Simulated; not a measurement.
Set up this calculation, as the native input.

```yaml
Task: relaxation of cell and atoms
Functional: LDA
Potentials_or_basis: built-in PAW
Cutoff: "420 eV (not typed: the program's choice for these potentials)"
k_mesh: 8 × 8 × 4
Occupations: fermi-dirac, width 0.05 eV
Spin: no spin polarisation
```

Crystal: NbTe2.

```
Te Nb
1.0
     3.72046    0.00000    0.00000
    -1.86023    3.22202    0.00000
     0.00000    0.00000    7.14827
Te Nb
2 1
Cartesian
  0.0000 2.1480 1.8183
  1.8602 1.0740 5.3300
  0.0000 0.0000 0.0000
```

Measurements of this composition are mostly on another form, of space group No. 12.

One way to write it, as run:

input.yaml

```yaml
crystal:
  lattice:
    - [3.7204640793, 0.0, 0.0]
    - [-1.8602320396, 3.2220164065, 0.0]
    - [0.0, 0.0, 7.1482664684]
  atoms:
    - { symbol: Te, position: [0.3333333333, 0.6666666667, 0.25436777] }
    - { symbol: Te, position: [0.6666666667, 0.3333333333, 0.74563223] }
    - { symbol: Nb, position: [0.0, 0.0, 0.0] }
hamiltonian:
  xc: lda
  pseudopotentials: { kind: paw }
kpoints:
  mp_grid: { grid: [8, 8, 4] }
scf:
  occupations: { method: fermi_dirac, width: 0.05 }
output:
  forces: true
  stress: true
  eigenvalues: true
  write_density: true
  write_potential: true
  elf: true
  volumetric_format: npy
relax:
  f_tol: 0.01
  max_steps: 40
  cell: { stress_tol: 0.05 }
```

Potentials or basis: built-in PAW.

Launch:

```console
$ dft run input.yaml --threads 2 --pin off --max-ram 5632MiB --backend cpu --events-out ev --progress --plain --runs-dir out
```

It gave:

| Item | Value |
| --- | --- |
| Relaxed volume | 24.86 Å³/atom |
| Relaxed cell | a = 3.609 Å, b = 3.609 Å, c = 6.611 Å, α = 90.00°, β = 90.00°, γ = 120.00° |
| Space group after relaxing (to 0.05 Å) | P-3m1 (No. 164) |
| Energy gained by relaxing | 52.2 meV/atom |
| Ionic steps | 7 |
| Pressure after relaxing | 0.0 GPa |
| Band gap on the k mesh | none (metal or under the smearing width) |

Caveat: the plane-wave basis is chosen anew once the cell has moved, so the energies of steps on either side of that aren't comparable; the PAW data sets come from PBE, with cores solved anew for the run's functional, which leaves a small shift of forces and pressure.

It took 78 s on 2 threads of AMD EPYC (Zen 3), on a shared host, peak memory 0.42 GiB.
